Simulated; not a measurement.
# TaF3: the cost of one run

Program: an electronic-structure code. Level of theory: DFT PBEsol, scalar-relativistic, plane waves, PAW. These are calculated values, not measurements.

## 1. The structure to begin with

Symmetry: Pm-3m, No. 221, cubic system. The conventional cell has a = 3.901 Å, b = 3.901 Å, c = 3.901 Å, α = 90.00°, β = 90.00°, γ = 90.00°. Ta (site symmetry m-3m) is surrounded by 6 F at 1.95 Å. F (site symmetry 4/mmm) has 2 Ta at 1.95 Å in its first shell of neighbours.

As a file:

```xyz
4
Lattice="3.9012 0.0000 0.0000 0.0000 3.9012 0.0000 0.0000 0.0000 3.9012" Properties=species:S:1:pos:R:3 pbc="T T T"
Ta    0.0000    0.0000    0.0000
F     1.9506    0.0000    0.0000
F     0.0000    1.9506    0.0000
F     0.0000    0.0000    1.9506
```

No relaxation comes first: the listed cell is the starting point.

## 2. The reference cell

The reference gives a free energy of -12208.4609 eV, pressure 20.43 GPa, largest force 0.000 eV/Å and gap on the mesh none (metal). It was computed beforehand with the settings of the runs below.

## 3. Setting up one atom moved over a plane

Atom 1 (Ta) is moved by p along (1.000, 0.000, 0.000) and q along (0.000, 0.000, 1.000) (Å), all else fixed; its images in the other cells move with it. Points alike by symmetry are run once.

## 4. p = -0.200, q = -0.200

Contents of input.yaml:

```yaml
crystal:
  lattice:
    - [3.9012, 0.0, 0.0]
    - [0.0, 3.9012, 0.0]
    - [0.0, 0.0, 3.9012]
  atoms:
    - { symbol: Ta, position: [-0.051266277, 0.0, -0.051266277] }
    - { symbol: F, position: [0.5, 0.0, 0.0] }
    - { symbol: F, position: [0.0, 0.5, 0.0] }
    - { symbol: F, position: [0.0, 0.0, 0.5] }
basis:
  ecutwfc: 420
kpoints:
  mp_grid: { grid: [12, 12, 12] }
hamiltonian:
  xc: pbesol
scf:
  occupations: { method: gaussian, width: 0.15 }
output:
  forces: true
  stress: true
  eigenvalues: true
```

Started as:

```sh
$ dft run input.yaml --threads 1 --pin off --max-ram 2560MiB --backend cpu --events-out ev --progress --plain --runs-dir out
```

What time and memory should one allow on 1 thread of Arm Neoverse V1, shared host?

About 49 s, with a peak of 0.59 GiB.
